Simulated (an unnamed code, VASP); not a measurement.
# CuNi: VASP beside the unnamed code

```
Cu Ni
1.0
     1.26422    0.72990    4.16087
    -1.26422    0.72990    4.16087
     0.00000   -1.45979    4.16087
Cu Ni
1 1
Direct
  0.00000 0.00000 0.00000
  0.50000 0.50000 0.50000
```

Alike in both runs: functional PBE; k mesh 21 × 21 × 21; occupations gaussian, width 0.1 eV; no spin polarisation.

The unnamed code relaxed the structure, and its values are those at the end. VASP's run is a single point on that final structure, the one shown.

|  | VASP | unnamed code |
| --- | --- | --- |
| version | VASP 6.6.1 | unnamed code |
| potentials or method | VASP PAW PBE potentials, release 64 (Cu, Ni) | scalar-relativistic, plane waves, PAW |
| plane-wave cutoff (eV) | 520 | 420 |
| valence electrons in the cell | 21 | 37 |

```tsv
	VASP	unnamed code	unnamed code less VASP
gap on the k mesh at the Fermi level (eV)	none	none	-
pressure (GPa)	-2.4	-3.0	-0.59
```

A gap of «none» marks a metal or a gap that the smearing closes. The functional is the same, so the differences come from potentials, cutoffs and numerics. The two sets of potentials don't hold the same shells in valence.

Spin polarisation is off, so any magnetic state and its effect on volume and gap are missing.

Time and hardware:

|  | VASP | unnamed code |
| --- | --- | --- |
| wall time | not given | 163 s |
| run on | 1 core | 1 thread |
| processor | Intel Xeon Platinum 8259CL (Skylake/Cascade Lake) | not recorded |
| launch command | `mpirun -np 1 vasp_std > vasp.out` | `dft run input.yaml --threads 1 --pin off --max-ram 1331MiB --backend cpu --events-out ev --progress --plain --runs-dir out` |

Each time is that of a single run on a shared host, so it is rough. The unnamed code's time covers its whole relaxation, of 4 steps. The unnamed code was a development build. These times show the scale of the cost.
